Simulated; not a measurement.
**Yb on a Ga site in GaN: two starts of the same cell (charge -1)**

Level of theory: PBE+U (Yb 6 eV), one run with spin polarisation and one without, scalar-relativistic; plane waves to 420 eV (PAW set soft_2), k-mesh 2×2×2 shifted by half a step.

The host crystal:

```
CELL_PARAMETERS angstrom
3.21836 0.00000 0.00000
-1.60918 2.78718 0.00000
0.00000 0.00000 5.24311
ATOMIC_POSITIONS crystal
Ga 0.66667 0.33333 0.49913
Ga 0.33333 0.66667 0.99913
N 0.66667 0.33333 0.87587
N 0.33333 0.66667 0.37587
```

The dopant sits at (0.667, 0.333, 0.499) in fractions of that cell, in a supercell of 36 atoms (matrix rows [[2,1,1],[-1,1,1],[-1,-2,1]]). The two runs start Yb with different moments and its neighbours at different distances; then the atoms relax.

| start | starting moment on Yb (μB) | final moment along the start's (μB) | moment of the cell (μB) | 4f electrons (Löwdin, with covalent weight) | nearest neighbours (Å) | gap on the mesh (eV) | carrier in a band of the host |
| --- | --- | --- | --- | --- | --- | --- | --- |
| first (2.14 to 2.17 Å to the neighbours) | 0 | 0.00 | 0.00 | – | 4 N at 2.22 to 2.24 | 1.66 | no |
| second (2.12 to 2.14 Å to the neighbours) | 1 | 0.00 | 0.00 | 13.9 | 4 N at 2.22 to 2.24 | 1.66 | no |

**Question.** Which start ends lower?

**Answer.** Neither: both end within 0.01 eV, with a moment that matches Yb2+ (4f14).

Caveats: a moment set at the start was lost; open f or d shells may hold a state above the lowest; the supercell is small; the atoms kept the symmetry of the start, so a distorted state could lie lower.

Run times: 7 of the runs behind this needed 1.4 to 56 s of wall time each (median 15 s), on 8 threads of Arm Neoverse V2. Among them: PBE single point (36 atoms), 4.6 s; PBE cell relaxation (4 atoms), 4.8 s; PBE phonon run, 15 s; PBE+U relaxation (3 runs, 36 atoms), 27 to 56 s each. The times give a sense of scale, and aren't a controlled comparison. The machines were shared with other jobs. The program was a development build.
